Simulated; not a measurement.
How NaBi stores the work of compression

Level of theory: DFT PBEsol, scalar-relativistic, plane waves, PAW. Run with 420 eV cutoff, 12×12×10 k-mesh, Gaussian smearing of 0.10 eV, no spin polarisation.

The relaxed crystal:

```
CELL_PARAMETERS angstrom
3.36426 0.00000 0.00000
0.00000 3.36426 0.00000
0.00000 0.00000 4.89666
ATOMIC_POSITIONS crystal
Na 0.50000 0.50000 0.50000
Bi 0.00000 0.00000 0.00000
```

Cell and atoms were relaxed at each target pressure within the start's symmetry (P4/mmm), at zero temperature; other phases can be more stable under pressure. H = E + PV with P the target; E is the free energy at the smearing used, whose derivative the pressure is, per atom and counted from zero pressure. The mesh named is that at zero pressure; some other pressures ran on another.

Spin–orbit coupling is left out, which can shift energies with elements as heavy as these.

```
P (GPa) V (Å³/atom) E − E0 (meV) H − H0 (meV)
      0       27.711           0.0           0.0
      1       26.938           2.4         170.6
      4       25.102          30.0         656.7
     12       22.065         172.4        1825.0
     25       19.386         471.2        3496.2
     50       16.648        1087.6        6283.2
     90       14.364        2056.3       10125.0
```

Q: Thermodynamics gives dH/dP = V along a relaxed path. Integrate V over P by the trapezoid rule and compare with the computed enthalpies.

A: With 1 eV/Å³ = 160.22 GPa, each step adds the mean volume times ΔP / 160.22:
```csv
P (GPa),∫V dP (meV),H − H0 (meV),difference (meV)
1,170.5,170.6,0.0
4,657.8,656.7,1.0
12,1835.3,1825.0,10.3
25,3517.0,3496.2,20.9
50,6328.4,6283.2,45.3
90,10199.7,10125.0,74.7
```

V(P) curves upward, so the trapezoid rule runs high; integrating a smooth curve through the same points puts that excess at about 72.9 meV at 90 GPa, against the 74.7 meV found.

Q: At 90 GPa, how much of the enthalpy change is stored energy and how much is the PV term?

A: E rises by 2056 meV/atom and PV is 90 × 14.364 / 160.22 = 8069 meV/atom, so PV makes 80 % of ΔH. So between rival structures at high pressure a small difference in volume can outweigh the difference in energy: 1 % of this volume is worth 80.7 meV/atom at this pressure.

Q: What bulk modulus do the lowest pressures give, and how is the compression shared among the axes?

A: From the pressures that the runs reached, -1.00 GPa (28.676 Å³) and 1.01 GPa (26.938 Å³), B = −ΔP/Δln V = 2.01 / 0.0625 = 32 GPa, a mean over that range. The linear compressibilities −Δln(length)/ΔP are 8.94 along a, 8.94 along b, 13.35 along c (in TPa⁻¹). With fixed angles they add up to 1/B: 31.23 against 31.23. Softest: c, at 43 % of the volume change per axis.

Cost: 8 of the runs behind this (inputs of 2 atoms) took 17 to 53 s of wall time each (median 41 s), on one thread of Intel Xeon 6975P-C (Granite Rapids), where recorded. Of these: PBEsol cell relaxation, 17 s. Some hosts were shared, so the times are rough. The program was a development build.
